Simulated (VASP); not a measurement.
The system is GaCuSe2.

```
Ga Cu Se
1.0
    -2.78830    2.78830    5.54007
     2.78830   -2.78830    5.54007
     2.78830    2.78830   -5.54007
Ga Cu Se
2 2 4
Cartesian
  0.0000 0.0000 5.5401
  2.7883 0.0000 2.7700
  0.0000 0.0000 0.0000
  0.0000 2.7883 2.7700
  1.3507 1.3941 1.3850
  -1.3941 1.4376 4.1551
  1.4376 1.3941 6.9251
  4.1824 1.3507 -1.3850
```

Base run:

```yaml
Program: VASP 6.6.1
Functional: PBE
Potentials_or_basis: VASP PAW PBE potentials, release 64 (Ga_d, Cu, Se)
Cutoff: 520 eV
k_mesh: 10 × 10 × 10
Occupations: methfessel-paxton, width 0.1 eV
Spin: no spin polarisation
```

Its results: pressure 3.4 GPa; largest force 0.053 eV/Å.

Question: The run is repeated on the same cell with these changes: functional from PBE to LDA; potentials or basis from VASP PAW PBE potentials, release 64 (Ga_d, Cu, Se) to VASP PAW LDA potentials, release 64 (Ga_d, Cu, Se). What comes out?

Answer: Pressure -2.2 GPa; largest force 0.033 eV/Å.

Caveats: the run has no spin polarisation (some runs).

Wall-clock times with 8 atoms in the input: LDA band structure, 9.5 min; PBE band structure, 9.8 min. They ran on 4 MPI ranks of Intel Xeon 6975P-C (Granite Rapids). Launch command: `mpirun -np 4 vasp_std > vasp.out`. This isn't a like-for-like benchmark. The hosts were shared, so the times are rough.
